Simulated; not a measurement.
**YAs: frozen-core PAW against all-electron methods**

```yaml
crystal:
  lattice:
    - [0.00000, 2.80621, 2.89300]
    - [2.80621, 0.00000, 2.89300]
    - [2.80621, 2.80621, 0.00000]
  atoms:
    - { symbol: Y, position: [0.00000, 0.00000, 0.00000] }
    - { symbol: As, position: [0.50000, 0.50000, 0.50000] }
```

Atom numbers follow the list: Y1, As2.

The cell is COD entry 9008767, as deposited and not checked against the literature; nothing was relaxed. The listed cell was then made from it by scaling, straining or moving an atom.

Levels of theory: DFT, PBE, PAW with the program's default frozen-core files, scalar-relativistic; DFT, PBE, all-electron PAW with datasets made for the crystal, scalar-relativistic; DFT, PBE, all-electron LAPW, scalar-relativistic.

For PAW: a Γ-centred 12×12×12 k mesh, Fermi–Dirac smearing of 0.05 eV, cutoff 420 eV, no spin polarisation. The crystal-made all-electron datasets (AE datasets) take a cutoff of 300 eV at this cell. LAPW targets a basis error of 0.25 meV/atom. The runs share mesh, smearing and spin set-up. Plane-wave (PAW) pressures include the program's estimate of the Pulay term.

Stress and pressure are positive in compression.

The change that made this cell: x and y strained by -3 %, z held.

Spin–orbit coupling is left out, which moves gradients at and beside heavy atoms by some per cent and at worst by a factor of two.

In a metal, gradients converge slowly with the k mesh: the values move by tens of per cent from one mesh to another, at times in sign, so only the comparison on one mesh counts.

```
                                               quantity   PAW  AE datasets  LAPW
                                         pressure (GPa)  7.47         7.47  7.47
                                        stress xx (GPa)  9.60         9.59  9.59
                                        stress zz (GPa)  3.22         3.22  3.22
 largest principal field gradient Vzz at Y1 (10²¹ V/m²)  3.09            ?     –
largest principal field gradient Vzz at As2 (10²¹ V/m²)  2.55         2.55     –
```

**Question.** Fill in "AE datasets" for the row "largest principal field gradient Vzz at Y1 (10²¹ V/m²)".

**Answer.** 3.03.

Time and hardware: 3 timed runs behind this (inputs of 2 atoms) took 9.4 to 61 s of wall time each, on one thread of Arm Neoverse V1. Launch command: `dft run input.yaml --threads 1 --pin off --max-ram 2048MiB --backend cpu --events-out ev --progress --plain --runs-dir out`. The hosts were shared, and the program was a development build.
